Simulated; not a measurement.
TaN: pressure as volume scale varies

Results calculated with an electronic-structure code, not measured. Periodic Kohn-Sham DFT of a crystal at fixed atoms, scaled to volume_scale times the given cell; pressure positive in compression, energy less spherical unpolarised free atoms, largest_vzz the field gradient of largest size among the nuclei.

The cell before it is scaled or strained (space group P6_3mc, No. 186):
```
cell vectors (Å)
   3.0500     0.0000     0.0000
  -1.5250     2.6414     0.0000
   0.0000     0.0000     4.9400
atoms (fractions of the cell vectors)
Ta  0.33333  0.66667  0.00000
Ta  0.66667  0.33333  0.50000
N   0.33333  0.66667  0.38500
N   0.66667  0.33333  0.88500
```

Settings of every row: method frozen-core PAW; functional PBE; relativity scalar; k mesh 9x9x5; filling fermi-dirac; smearing width 0.01 eV; wave cutoff 420 eV; paw set soft_2.

Atom start moment: 0 on all atoms.

Limits: all rows lie far from zero pressure; cell far from its zero-pressure volume; field gradient without spin-orbit coupling on heavy atoms; no gap: field gradients move with the k mesh; no spin-orbit coupling on heavy atoms.

| row | volume scale | V (Å³/atom) | pressure (GPa) | largest V_zz (1e21 V/m^2) |
| --- | --- | --- | --- | --- |
| 1 | 0.94 | 9.353 | 186.938 | 13.53 |
| 2 | 0.96 | 9.552 | 168.93 | 13.341 |
| 3 | 0.98 | 9.751 | 152.404 | 13.163 |
| 4 | 0.99 | 9.85 | 144.653 | 13.068 |
| 5 | 1 | 9.949 | 137.219 | 12.983 |
| 6 | 1.01 | 10.049 | ? | ? |
| 7 | 1.02 | 10.148 | 123.253 | 12.813 |
| 8 | 1.04 | 10.347 | 110.419 | 12.605 |
| 9 | 1.06 | 10.546 | 98.665 | 12.318 |

Question: what pressure should row 6 give?

Worked fit of pressure. Take u = (V_r/V)^(2/3) − 1 with V_r = 9.8995 Å³ an atom, which is twice the finite (Eulerian) strain; such expansions in the strain, on which the Birch-Murnaghan equation of state is built, carry the rest volume and the bulk modulus. The shown rows have u = 0.03858, 0.02411, 0.01013, 0.00335, -0.00332, -0.01639, -0.02904, -0.0413. Least squares give pressure = 140.9006 + 1111.151 × u + 2134.55 × u² GPa; a straight line predicts inner rows, each left out in turn, worse (root mean square 1.1 against 0.02 GPa). The rows lie off it by -0.008, -0.001, 0.028, 0.006, -0.016, -0.009, -0.014, 0.014 (root mean square 0.014 GPa). The withheld row has u = -0.00994, so the fit gives 140.9006 + 1111.151 × (-0.00994) + 2134.55 × (-0.00994)² = 130.067 GPa.

The calculation gave 130.089 GPa. The fit lies 0.022 GPa (0.025 % of the column's range) below it; its largest miss of a shown row is 0.028 GPa.

The other values of row 6: largest V_zz 12.898 1e21 V/m^2.

Cost: 9 timed runs behind this (inputs of 4 atoms) took 2.6 to 92 s of wall time each (median 3.8 s), on one thread of Arm Neoverse V1 or Intel Xeon 6975P-C (Granite Rapids). Launch command: `dft run input.yaml --threads 1 --pin off --max-ram 4096MiB --backend cpu --events-out ev --progress --plain --runs-dir out`. The hosts were shared, and the program was a development build.
